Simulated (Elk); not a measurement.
TbTl: eigenvalues along the path

```
CELL_PARAMETERS angstrom
3.77848 0.00000 0.00000
0.00000 3.77848 0.00000
0.00000 0.00000 3.77848
ATOMIC_POSITIONS crystal
Tb 0.00000 0.00000 0.00000
Tl 0.50000 0.50000 0.50000
```

Atoms are numbered in the order listed.

Structure from Materials Project entry mp-30878 (possibly hypothetical), not relaxed further.

Where the f shell is localised, expect the real compound to differ from this run without U.

Runs of this kind can end on a higher state of the open shell or of the magnetic order, so this needn't be the ground state of the method.

Spin–orbit coupling is left out, though it moves levels of the heavy atoms by tenths of an eV or more.

Theory: DFT, PBE, all-electron APW+lo, Dirac cores, scalar-relativistic bands in Elk 11.2.3 with local patches.

Sampling and basis: a Γ-centred 8×8×8 k mesh, Fermi–Dirac smearing of 0.0816 eV, R·Kmax = 8 on the mean sphere radius, lmax = 10, spin-polarised from start moments Tb1 up, ending with a cell moment of 5.96 μB; no run of a second program bears this one out, and levels, gaps and moments can depend on Elk's basis and start.

Path points, in fractions of the reciprocal vectors: Γ (0.000, 0.000, 0.000), X (0.000, 0.500, 0.000), M (0.500, 0.500, 0.000), R (0.500, 0.500, 0.500). Levels in eV from the Fermi level, spin up; bands 8 to 33, counted from the lowest band of the run. The gap is zero.

```
# k(1/Å) point b8 b9 b10 b11 b12 b13 b14 b15 b16 b17 b18 b19 b20 b21 b22 b23 b24 b25 b26 b27 b28 b29 b30 b31 b32 b33
0.000 Γ -11.62 -11.62 -11.39 -11.39 -11.39 -8.93 -4.10 -4.05 -4.02 -3.98 -3.91 -3.85 -3.09 -0.21 -0.21 3.39 3.40 3.40 4.03 4.03 4.04 5.33 11.62 11.62 12.27 12.27
0.069 - -11.62 -11.62 -11.39 -11.39 -11.39 -8.90 -4.09 -4.06 -4.02 -3.98 -3.92 -3.85 -3.09 -0.23 -0.21 3.19 3.19 3.20 4.03 4.25 4.26 5.56 11.25 11.66 12.32 12.32
0.139 - -11.62 -11.60 -11.39 -11.39 -11.38 -8.83 -4.09 -4.06 -4.02 -3.98 -3.92 -3.85 -3.09 -0.29 -0.20 2.83 2.85 2.85 4.02 4.65 4.65 6.05 10.70 11.79 12.45 12.45
0.208 - -11.61 -11.58 -11.39 -11.39 -11.38 -8.72 -4.09 -4.06 -4.01 -3.97 -3.92 -3.85 -3.09 -0.43 -0.19 2.49 2.50 2.50 4.02 5.09 5.09 6.61 10.18 12.02 12.65 12.65
0.277 - -11.61 -11.55 -11.40 -11.40 -11.38 -8.57 -4.09 -4.06 -4.01 -3.97 -3.92 -3.85 -3.09 -0.72 -0.18 2.16 2.16 2.35 4.01 5.54 5.55 7.13 9.69 12.35 12.88 12.88
0.346 - -11.60 -11.52 -11.40 -11.40 -11.38 -8.37 -4.09 -4.06 -4.01 -3.97 -3.92 -3.84 -3.09 -1.14 -0.16 1.85 1.85 2.39 3.99 6.02 6.02 7.56 9.24 12.74 13.06 13.06
0.416 - -11.60 -11.48 -11.41 -11.41 -11.38 -8.13 -4.08 -4.06 -4.00 -3.96 -3.92 -3.84 -3.09 -1.64 -0.13 1.57 1.58 2.61 3.98 6.51 6.51 7.88 8.85 12.74 13.02 13.02
0.485 - -11.59 -11.45 -11.42 -11.42 -11.38 -7.87 -4.08 -4.06 -4.00 -3.96 -3.92 -3.84 -3.09 -2.19 -0.11 1.33 1.33 2.95 3.96 7.01 7.01 8.07 8.51 12.05 12.69 12.70
0.554 - -11.59 -11.42 -11.42 -11.42 -11.38 -7.58 -4.08 -4.07 -4.00 -3.96 -3.92 -3.83 -3.09 -2.73 -0.10 1.13 1.13 3.37 3.95 7.53 7.53 8.13 8.23 11.29 12.19 12.19
0.624 - -11.58 -11.42 -11.42 -11.39 -11.37 -7.28 -4.08 -4.06 -3.99 -3.96 -3.91 -3.83 -3.23 -3.09 -0.08 0.97 0.97 3.85 3.94 8.01 8.05 8.06 8.07 10.66 11.61 11.61
0.693 - -11.58 -11.43 -11.43 -11.37 -11.37 -7.00 -4.09 -4.07 -3.99 -3.97 -3.91 -3.83 -3.66 -3.09 -0.07 0.86 0.86 3.93 4.33 7.81 7.85 8.61 8.61 10.22 11.01 11.01
0.762 - -11.58 -11.43 -11.43 -11.37 -11.36 -6.78 -4.11 -4.08 -4.01 -3.98 -3.93 -3.88 -3.83 -3.09 -0.06 0.79 0.79 3.93 4.74 7.51 7.75 9.17 9.17 10.00 10.42 10.42
0.831 X -11.58 -11.43 -11.43 -11.37 -11.35 -6.70 -4.16 -4.08 -4.04 -3.99 -3.94 -3.89 -3.83 -3.09 -0.06 0.76 0.76 3.92 4.91 7.36 7.72 9.59 9.59 9.93 9.98 9.98
0.901 - -11.58 -11.44 -11.43 -11.37 -11.35 -6.70 -4.14 -4.08 -4.04 -3.99 -3.94 -3.89 -3.83 -3.09 -0.04 0.73 0.79 3.90 4.91 7.26 7.73 9.22 9.52 9.71 10.05 10.71
0.970 - -11.57 -11.44 -11.44 -11.38 -11.34 -6.68 -4.09 -4.07 -4.01 -3.98 -3.94 -3.88 -3.83 -3.10 0.02 0.63 0.85 3.82 4.92 6.98 7.80 8.52 9.33 10.03 10.23 11.46
1.039 - -11.55 -11.46 -11.44 -11.39 -11.33 -6.66 -4.09 -4.06 -3.98 -3.94 -3.93 -3.83 -3.82 -3.10 0.12 0.48 0.96 3.69 4.92 6.62 7.88 7.92 9.04 10.44 10.53 12.15
1.109 - -11.54 -11.48 -11.45 -11.40 -11.32 -6.63 -4.09 -4.05 -3.98 -3.94 -3.92 -3.83 -3.64 -3.11 0.24 0.28 1.11 3.54 4.92 6.24 7.30 8.07 8.67 10.90 10.92 12.63
1.178 - -11.53 -11.51 -11.45 -11.41 -11.30 -6.59 -4.09 -4.05 -3.98 -3.94 -3.92 -3.84 -3.38 -3.11 0.06 0.36 1.30 3.38 4.90 5.87 6.81 8.24 8.25 11.37 11.39 12.69
1.247 - -11.53 -11.51 -11.46 -11.43 -11.28 -6.54 -4.10 -4.06 -3.97 -3.94 -3.92 -3.84 -3.12 -3.08 -0.18 0.46 1.52 3.22 4.88 5.53 6.44 7.81 8.41 11.88 11.88 12.28
1.316 - -11.56 -11.50 -11.47 -11.44 -11.25 -6.49 -4.10 -4.06 -3.97 -3.94 -3.92 -3.84 -3.13 -2.75 -0.43 0.51 1.76 3.07 4.85 5.24 6.20 7.36 8.57 11.63 12.33 12.42
1.386 - -11.58 -11.50 -11.47 -11.46 -11.23 -6.43 -4.10 -4.06 -3.96 -3.95 -3.93 -3.85 -3.13 -2.38 -0.65 0.48 2.01 2.94 4.85 4.99 6.07 6.93 8.72 10.91 12.70 12.97
1.455 - -11.60 -11.50 -11.48 -11.47 -11.21 -6.38 -4.11 -4.05 -3.96 -3.95 -3.93 -3.85 -3.14 -2.00 -0.85 0.36 2.26 2.83 4.80 4.90 6.03 6.54 8.85 10.21 12.94 13.51
1.524 - -11.62 -11.49 -11.48 -11.48 -11.19 -6.34 -4.12 -4.05 -3.96 -3.95 -3.93 -3.85 -3.14 -1.62 -1.00 0.15 2.48 2.75 4.66 4.99 6.06 6.21 8.94 9.61 13.05 13.98
1.594 - -11.63 -11.49 -11.49 -11.49 -11.18 -6.31 -4.12 -4.06 -3.96 -3.95 -3.92 -3.85 -3.14 -1.29 -1.10 -0.09 2.63 2.70 4.58 5.07 5.99 6.12 9.00 9.18 13.09 14.32
1.663 M -11.63 -11.49 -11.49 -11.49 -11.18 -6.30 -4.11 -4.07 -3.96 -3.95 -3.93 -3.85 -3.15 -1.14 -1.13 -0.21 2.68 2.69 4.55 5.10 5.91 6.15 9.02 9.03 13.10 14.44
1.732 - -11.63 -11.49 -11.49 -11.49 -11.18 -6.31 -4.12 -4.06 -3.96 -3.95 -3.92 -3.86 -3.14 -1.27 -1.13 -0.08 2.64 2.70 4.58 5.07 5.99 6.12 9.09 9.10 13.10 14.32
1.801 - -11.62 -11.49 -11.48 -11.48 -11.19 -6.34 -4.12 -4.05 -3.96 -3.95 -3.92 -3.86 -3.14 -1.53 -1.10 0.17 2.51 2.72 4.64 4.98 6.06 6.21 9.28 9.29 13.09 14.00
1.870 - -11.60 -11.49 -11.48 -11.47 -11.21 -6.41 -4.10 -4.06 -3.97 -3.95 -3.94 -3.85 -3.14 -1.78 -1.07 0.42 2.33 2.76 4.69 4.84 6.08 6.52 9.53 9.57 13.12 13.58
1.940 - -11.59 -11.50 -11.48 -11.46 -11.23 -6.52 -4.10 -4.05 -3.97 -3.95 -3.92 -3.85 -3.13 -1.97 -1.02 0.61 2.14 2.82 4.67 4.68 6.28 6.87 9.76 9.94 13.15 13.20
2.009 - -11.56 -11.50 -11.47 -11.45 -11.26 -6.67 -4.10 -4.05 -3.97 -3.95 -3.91 -3.85 -3.13 -2.07 -0.96 0.73 1.97 2.89 4.52 4.59 6.65 7.21 9.96 10.34 12.78 13.31
2.078 - -11.54 -11.51 -11.46 -11.43 -11.30 -6.87 -4.10 -4.06 -3.98 -3.95 -3.91 -3.85 -3.12 -2.05 -0.89 0.79 1.83 2.98 4.36 4.49 7.15 7.48 10.12 10.74 12.53 13.36
2.147 - -11.52 -11.51 -11.45 -11.42 -11.34 -7.10 -4.10 -4.06 -3.98 -3.95 -3.90 -3.86 -3.12 -1.93 -0.81 0.81 1.73 3.08 4.21 4.41 7.61 7.71 10.29 11.08 12.45 13.20
2.216 - -11.53 -11.49 -11.44 -11.41 -11.38 -7.37 -4.09 -4.06 -3.99 -3.96 -3.90 -3.85 -3.11 -1.72 -0.73 0.79 1.68 3.19 4.07 4.35 7.56 8.26 10.50 11.27 12.60 12.76
2.285 - -11.54 -11.46 -11.43 -11.42 -11.40 -7.64 -4.09 -4.06 -3.99 -3.96 -3.90 -3.85 -3.11 -1.44 -0.65 0.77 1.69 3.31 3.95 4.31 7.35 8.71 10.72 11.31 12.24 12.95
2.355 - -11.56 -11.46 -11.44 -11.42 -11.39 -7.90 -4.09 -4.06 -4.00 -3.97 -3.91 -3.85 -3.10 -1.11 -0.57 0.76 1.75 3.43 3.83 4.30 7.00 9.01 10.61 11.25 12.17 13.47
2.424 - -11.57 -11.50 -11.43 -11.41 -11.39 -8.15 -4.09 -4.06 -4.00 -3.97 -3.91 -3.85 -3.10 -0.77 -0.49 0.82 1.87 3.56 3.73 4.30 6.58 9.03 10.17 11.18 12.73 13.71
2.493 - -11.58 -11.53 -11.41 -11.41 -11.38 -8.38 -4.09 -4.06 -4.01 -3.98 -3.91 -3.85 -3.10 -0.50 -0.41 1.01 2.05 3.64 3.68 4.31 6.11 8.54 10.07 11.14 13.30 13.52
2.562 - -11.59 -11.56 -11.40 -11.40 -11.38 -8.57 -4.09 -4.05 -4.01 -3.98 -3.91 -3.85 -3.10 -0.34 -0.33 1.37 2.28 3.56 3.80 4.32 5.63 7.76 10.26 11.15 12.95 13.54
2.631 - -11.61 -11.59 -11.39 -11.39 -11.38 -8.72 -4.08 -4.06 -4.01 -3.98 -3.92 -3.84 -3.10 -0.29 -0.25 1.87 2.56 3.49 3.90 4.33 5.15 6.95 10.56 11.23 12.66 13.13
2.700 - -11.61 -11.61 -11.39 -11.39 -11.39 -8.84 -4.10 -4.05 -4.02 -3.98 -3.92 -3.85 -3.10 -0.25 -0.22 2.45 2.87 3.44 3.97 4.30 4.68 6.18 10.92 11.36 12.45 12.74
2.770 - -11.62 -11.62 -11.39 -11.39 -11.39 -8.90 -4.09 -4.05 -4.02 -3.98 -3.92 -3.85 -3.09 -0.22 -0.22 3.04 3.20 3.41 4.02 4.19 4.26 5.57 11.33 11.52 12.32 12.42
2.839 Γ -11.62 -11.62 -11.39 -11.39 -11.39 -8.93 -4.10 -4.05 -4.02 -3.98 -3.91 -3.85 -3.09 -0.21 -0.21 3.39 3.40 3.40 4.03 4.03 4.04 5.33 11.62 11.62 12.27 12.27
2.907 - -11.62 -11.62 -11.39 -11.39 -11.39 -8.90 -4.09 -4.05 -4.02 -3.98 -3.91 -3.86 -3.09 -0.22 -0.21 3.00 3.32 3.32 4.11 4.11 4.24 5.58 11.42 11.43 12.29 12.53
2.976 - -11.61 -11.61 -11.39 -11.39 -11.39 -8.84 -4.09 -4.05 -4.02 -3.98 -3.91 -3.86 -3.10 -0.23 -0.23 2.38 3.15 3.15 4.28 4.29 4.41 6.21 11.13 11.14 12.35 13.03
3.044 - -11.60 -11.60 -11.39 -11.39 -11.39 -8.73 -4.09 -4.05 -4.02 -3.98 -3.91 -3.85 -3.10 -0.25 -0.25 1.77 2.94 2.94 4.48 4.50 4.51 7.04 10.89 10.89 12.44 13.59
3.113 - -11.58 -11.58 -11.40 -11.40 -11.39 -8.58 -4.09 -4.05 -4.02 -3.98 -3.91 -3.86 -3.10 -0.28 -0.28 1.22 2.71 2.71 4.54 4.75 4.75 7.96 10.72 10.72 12.56 14.15
3.182 - -11.56 -11.56 -11.41 -11.41 -11.39 -8.39 -4.09 -4.05 -4.02 -3.98 -3.90 -3.86 -3.10 -0.31 -0.31 0.73 2.47 2.47 4.58 5.01 5.01 8.90 10.61 10.62 12.72 13.09
3.250 - -11.53 -11.53 -11.41 -11.41 -11.40 -8.17 -4.09 -4.05 -4.01 -3.98 -3.90 -3.86 -3.10 -0.35 -0.34 0.33 2.23 2.24 4.61 5.28 5.28 9.79 10.57 10.58 12.10 12.92
3.319 - -11.50 -11.50 -11.42 -11.42 -11.42 -7.93 -4.08 -4.05 -4.01 -3.98 -3.90 -3.86 -3.11 -0.40 -0.39 0.02 2.02 2.03 4.63 5.54 5.55 10.21 10.59 10.59 11.60 13.16
3.387 - -11.47 -11.47 -11.44 -11.43 -11.43 -7.67 -4.08 -4.05 -4.01 -3.97 -3.90 -3.85 -3.11 -0.47 -0.47 -0.19 1.86 1.86 4.62 5.80 5.81 9.64 10.63 10.63 12.14 13.43
3.456 - -11.46 -11.45 -11.45 -11.44 -11.44 -7.40 -4.08 -4.05 -4.01 -3.97 -3.90 -3.85 -3.12 -0.58 -0.57 -0.30 1.76 1.76 4.54 6.05 6.05 8.88 10.66 10.66 12.85 13.73
3.524 - -11.48 -11.45 -11.45 -11.41 -11.41 -7.13 -4.08 -4.05 -4.00 -3.97 -3.90 -3.85 -3.13 -0.72 -0.72 -0.33 1.73 1.74 4.36 6.27 6.28 8.23 10.63 10.63 13.37 13.68
3.593 - -11.50 -11.46 -11.46 -11.38 -11.38 -6.87 -4.08 -4.04 -4.00 -3.97 -3.90 -3.85 -3.13 -0.91 -0.90 -0.26 1.79 1.79 4.05 6.46 6.47 7.78 10.50 10.50 13.54 13.73
3.662 - -11.52 -11.47 -11.47 -11.34 -11.34 -6.60 -4.08 -4.05 -4.00 -3.97 -3.90 -3.85 -3.14 -1.12 -1.11 -0.14 1.92 1.92 3.62 6.61 6.62 7.53 10.27 10.27 13.32 13.97
3.730 - -11.53 -11.48 -11.48 -11.31 -11.31 -6.35 -4.09 -4.05 -4.00 -3.96 -3.89 -3.86 -3.14 -1.34 -1.33 -0.01 2.11 2.11 3.16 6.72 6.73 7.45 9.97 9.97 12.83 14.37
3.799 - -11.54 -11.48 -11.48 -11.28 -11.28 -6.09 -4.08 -4.05 -3.99 -3.96 -3.89 -3.86 -3.14 -1.56 -1.55 0.05 2.35 2.35 2.78 6.77 6.78 7.47 9.66 9.66 12.17 14.90
3.867 - -11.54 -11.49 -11.49 -11.26 -11.26 -5.83 -4.08 -4.05 -3.99 -3.97 -3.90 -3.86 -3.13 -1.77 -1.77 -0.07 2.64 2.64 2.65 6.74 6.76 7.54 9.38 9.38 11.45 15.53
3.936 - -11.54 -11.49 -11.49 -11.23 -11.23 -5.57 -4.07 -4.04 -3.99 -3.98 -3.90 -3.85 -3.11 -1.96 -1.96 -0.40 2.79 2.96 2.96 6.63 6.64 7.62 9.16 9.17 10.73 16.22
4.005 - -11.53 -11.50 -11.50 -11.21 -11.21 -5.30 -4.07 -4.04 -3.98 -3.98 -3.90 -3.85 -3.09 -2.13 -2.13 -0.87 3.14 3.31 3.31 6.41 6.43 7.66 9.02 9.03 10.04 16.97
4.073 - -11.52 -11.50 -11.50 -11.19 -11.19 -5.04 -4.07 -4.04 -3.98 -3.97 -3.90 -3.85 -3.05 -2.27 -2.27 -1.36 3.59 3.67 3.68 6.12 6.13 7.62 8.94 8.95 9.48 17.77
4.142 - -11.51 -11.50 -11.50 -11.18 -11.18 -4.80 -4.08 -4.04 -3.97 -3.96 -3.89 -3.85 -2.98 -2.37 -2.37 -1.84 4.05 4.05 4.05 5.79 5.80 7.43 8.90 8.91 9.11 18.61
4.210 - -11.51 -11.50 -11.50 -11.17 -11.17 -4.63 -4.08 -4.04 -3.96 -3.96 -3.89 -3.85 -2.87 -2.43 -2.43 -2.24 4.41 4.41 4.45 5.44 5.45 7.17 8.89 8.90 8.93 19.45
4.279 R -11.50 -11.50 -11.50 -11.17 -11.17 -4.56 -4.08 -4.03 -3.98 -3.97 -3.90 -3.83 -2.76 -2.45 -2.45 -2.45 4.61 4.62 4.62 5.25 5.26 7.03 8.89 8.89 8.89 20.10
4.348 - -11.51 -11.50 -11.50 -11.17 -11.17 -4.63 -4.07 -4.03 -3.97 -3.96 -3.90 -3.85 -2.87 -2.43 -2.43 -2.23 4.35 4.37 4.58 5.34 5.53 7.17 8.88 8.92 8.92 19.38
4.417 - -11.51 -11.50 -11.50 -11.18 -11.17 -4.81 -4.08 -4.04 -3.98 -3.96 -3.89 -3.85 -2.98 -2.38 -2.36 -1.82 3.89 3.91 4.47 5.42 6.01 7.48 8.85 9.00 9.05 18.54
4.486 - -11.52 -11.50 -11.50 -11.20 -11.18 -5.04 -4.07 -4.04 -3.98 -3.97 -3.90 -3.85 -3.05 -2.31 -2.25 -1.32 3.37 3.47 4.30 5.46 6.52 7.72 8.81 9.12 9.39 17.75
4.556 - -11.53 -11.50 -11.50 -11.23 -11.19 -5.30 -4.08 -4.03 -3.98 -3.97 -3.91 -3.85 -3.08 -2.23 -2.10 -0.77 2.89 3.03 4.09 5.46 7.05 7.79 8.74 9.26 9.97 16.87
4.625 - -11.54 -11.50 -11.49 -11.26 -11.20 -5.54 -4.08 -4.03 -3.98 -3.97 -3.91 -3.86 -3.10 -2.17 -1.91 -0.17 2.48 2.62 3.86 5.44 7.57 7.75 8.66 9.40 10.68 16.01
4.694 - -11.55 -11.49 -11.49 -11.30 -11.22 -5.77 -4.08 -4.04 -3.99 -3.98 -3.91 -3.85 -3.12 -2.16 -1.70 0.44 2.20 2.23 3.62 5.41 7.66 8.07 8.57 9.52 11.46 15.18
4.763 - -11.56 -11.48 -11.48 -11.33 -11.23 -5.97 -4.08 -4.05 -3.99 -3.97 -3.91 -3.85 -3.12 -2.22 -1.45 1.04 1.86 2.06 3.42 5.36 7.57 8.46 8.55 9.61 12.26 14.38
4.832 - -11.56 -11.48 -11.47 -11.37 -11.25 -6.14 -4.08 -4.05 -3.99 -3.97 -3.90 -3.85 -3.12 -2.38 -1.19 1.52 1.53 2.08 3.34 5.30 7.48 8.35 8.98 9.67 13.03 13.62
4.901 - -11.55 -11.47 -11.46 -11.41 -11.26 -6.29 -4.08 -4.05 -3.99 -3.96 -3.90 -3.84 -3.12 -2.60 -0.90 1.21 1.77 2.23 3.54 5.23 7.42 8.24 9.35 9.69 12.90 13.70
4.971 - -11.54 -11.46 -11.44 -11.44 -11.28 -6.40 -4.08 -4.05 -3.99 -3.96 -3.90 -3.84 -3.12 -2.86 -0.61 0.92 1.73 2.48 4.02 5.16 7.40 8.13 9.63 9.69 12.22 14.19
5.040 - -11.52 -11.48 -11.46 -11.43 -11.30 -6.50 -4.08 -4.05 -3.99 -3.96 -3.90 -3.84 -3.15 -3.11 -0.32 0.67 1.56 2.79 4.64 5.09 7.45 8.03 9.67 9.82 11.60 14.31
5.109 - -11.51 -11.50 -11.45 -11.41 -11.31 -6.57 -4.08 -4.05 -3.99 -3.95 -3.90 -3.84 -3.41 -3.11 -0.04 0.45 1.36 3.11 5.03 5.30 7.58 7.93 9.64 9.93 11.04 13.96
5.178 - -11.53 -11.48 -11.44 -11.40 -11.32 -6.62 -4.08 -4.05 -3.99 -3.94 -3.90 -3.84 -3.65 -3.10 0.22 0.27 1.17 3.40 4.98 5.94 7.81 7.85 9.61 9.98 10.56 13.28
5.247 - -11.55 -11.46 -11.44 -11.39 -11.33 -6.66 -4.08 -4.05 -4.00 -3.93 -3.92 -3.84 -3.82 -3.10 0.13 0.44 1.00 3.64 4.94 6.51 7.79 8.17 9.60 10.00 10.15 12.45
5.316 - -11.57 -11.45 -11.44 -11.38 -11.34 -6.68 -4.08 -4.08 -4.02 -3.98 -3.94 -3.88 -3.83 -3.10 0.02 0.61 0.87 3.80 4.92 6.96 7.75 8.65 9.59 9.85 9.99 11.59
5.385 - -11.58 -11.44 -11.43 -11.37 -11.35 -6.70 -4.14 -4.09 -4.03 -3.99 -3.93 -3.89 -3.84 -3.09 -0.04 0.72 0.79 3.90 4.91 7.26 7.73 9.25 9.59 9.66 9.99 10.74
5.455 X -11.58 -11.43 -11.43 -11.37 -11.35 -6.70 -4.16 -4.08 -4.04 -3.99 -3.94 -3.89 -3.83 -3.09 -0.06 0.76 0.76 3.92 4.91 7.36 7.72 9.59 9.59 9.93 9.98 9.98
6.631 R -11.50 -11.50 -11.50 -11.17 -11.17 -4.56 -4.08 -4.03 -3.98 -3.97 -3.90 -3.83 -2.76 -2.45 -2.45 -2.45 4.61 4.62 4.62 5.25 5.26 7.03 8.89 8.89 8.89 20.10
6.694 - -11.51 -11.50 -11.50 -11.17 -11.17 -4.62 -4.08 -4.04 -3.98 -3.95 -3.90 -3.83 -2.86 -2.44 -2.43 -2.26 4.24 4.58 4.58 5.25 5.52 7.16 8.88 8.91 8.92 19.44
6.758 - -11.51 -11.50 -11.50 -11.19 -11.17 -4.77 -4.08 -4.04 -3.98 -3.96 -3.91 -3.83 -2.97 -2.39 -2.39 -1.88 3.65 4.49 4.49 5.25 5.81 7.57 8.86 8.97 8.98 18.69
6.822 - -11.52 -11.50 -11.50 -11.21 -11.17 -4.98 -4.08 -4.04 -3.98 -3.96 -3.91 -3.84 -3.03 -2.32 -2.31 -1.42 3.05 4.34 4.35 5.23 5.96 8.20 8.82 9.07 9.07 18.05
6.886 - -11.53 -11.50 -11.50 -11.24 -11.17 -5.20 -4.08 -4.04 -3.98 -3.96 -3.92 -3.84 -3.07 -2.22 -2.21 -0.89 2.48 4.16 4.16 5.22 6.03 8.75 8.93 9.16 9.17 17.52
6.950 - -11.54 -11.50 -11.50 -11.27 -11.17 -5.42 -4.09 -4.04 -3.98 -3.96 -3.92 -3.85 -3.10 -2.09 -2.08 -0.32 1.95 3.96 3.96 5.20 6.08 8.65 9.24 9.25 9.73 16.80
7.014 - -11.56 -11.50 -11.50 -11.31 -11.17 -5.63 -4.09 -4.05 -3.97 -3.95 -3.92 -3.87 -3.11 -1.96 -1.93 0.29 1.46 3.74 3.74 5.19 6.10 8.50 9.29 9.30 10.54 15.96
7.078 - -11.57 -11.50 -11.50 -11.35 -11.17 -5.80 -4.09 -4.05 -3.97 -3.95 -3.93 -3.86 -3.12 -1.80 -1.78 0.94 1.03 3.52 3.52 5.17 6.12 8.29 9.30 9.30 11.35 15.20
7.142 - -11.59 -11.50 -11.50 -11.39 -11.17 -5.95 -4.10 -4.06 -3.97 -3.95 -3.93 -3.86 -3.13 -1.64 -1.63 0.66 1.61 3.30 3.31 5.15 6.13 8.01 9.27 9.27 12.12 14.54
7.206 - -11.60 -11.49 -11.49 -11.42 -11.17 -6.08 -4.10 -4.06 -3.96 -3.95 -3.93 -3.85 -3.14 -1.49 -1.48 0.35 2.29 3.11 3.11 5.14 6.14 7.64 9.21 9.22 12.85 14.01
7.270 - -11.61 -11.49 -11.49 -11.45 -11.17 -6.17 -4.10 -4.07 -3.96 -3.95 -3.93 -3.85 -3.14 -1.35 -1.34 0.10 2.94 2.94 2.98 5.12 6.14 7.19 9.14 9.15 13.49 13.60
7.334 - -11.62 -11.49 -11.49 -11.47 -11.17 -6.24 -4.10 -4.07 -3.96 -3.95 -3.93 -3.85 -3.14 -1.24 -1.23 -0.07 2.80 2.81 3.65 5.11 6.15 6.69 9.08 9.09 13.32 13.99
7.398 - -11.63 -11.49 -11.49 -11.49 -11.17 -6.28 -4.11 -4.07 -3.96 -3.95 -3.93 -3.85 -3.14 -1.17 -1.16 -0.18 2.72 2.72 4.25 5.11 6.15 6.18 9.04 9.04 13.15 14.33
7.462 M -11.63 -11.49 -11.49 -11.49 -11.18 -6.30 -4.11 -4.07 -3.96 -3.95 -3.93 -3.85 -3.15 -1.14 -1.13 -0.21 2.68 2.69 4.55 5.10 5.91 6.15 9.02 9.03 13.10 14.44
```

Cost: the Elk run behind this (2 atoms in its input) took 4.8 min on one thread (processor not recorded). The command was `OMP_NUM_THREADS=1 elk`.
